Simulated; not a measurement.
SnSeS: the effect of functional

The system is SnSeS.

```
CELL_PARAMETERS angstrom
3.80968 0.00000 0.00000
-1.90484 3.29928 0.00000
0.00000 0.00000 6.44777
ATOMIC_POSITIONS crystal
Sn 0.33333 0.66667 0.00765
Se 0.00000 0.00000 0.75771
S 0.66667 0.33333 0.23464
```

The cell comes from a database or a generator and needn't be the stable form of this composition.

The cell isn't the ideal one: volume scaled by 1.04.

Alike in all runs:

```yaml
Program: an electronic-structure code
Task: single point
Potentials_or_basis: all-electron LAPW, scalar-relativistic
Cutoff: 228 eV (chosen from the basis error)
Basis_error_allowed: 0.002 eV/atom
k_mesh: 8 × 8 × 4
Occupations: fermi-dirac, width 0.05 eV
Spin: no spin polarisation
```

Question: One run gave: gap on the mesh 1.21 eV; pressure -2.6 GPa; largest force 0.38 eV/Å. Which functional did it use?
A. LDA
B. PBEsol
C. r2SCAN

Answer: C.

```tsv
functional	gap on the mesh (eV)	pressure (GPa)	largest force (eV/Å)
LDA	0.78	-4.5	0.43
PBEsol	0.86	-3.0	0.31
r2SCAN	1.21	-2.6	0.38
```

Caveats: spin-orbit coupling is left out, which moves the levels of the heavy elements; this functional lacks dispersion, which binds the layers, so the pressure and a relaxed spacing across them are unreliable (some runs).

A k mesh can miss the band edges.

Runs at the PBE level aren't shown here.

Wall-clock times with 3 atoms in the input: LDA single point, 17 s; PBEsol single point, 17 s; r2SCAN single point, 20 s. They ran on 2 threads of Arm Neoverse V2. Launch command: `dft run input.yaml --threads 2 --pin off --max-ram 6144MiB --backend cpu --events-out ev --progress --plain --runs-dir out`. This isn't a like-for-like benchmark. The hosts were shared, so the times are rough. The program was a development build.
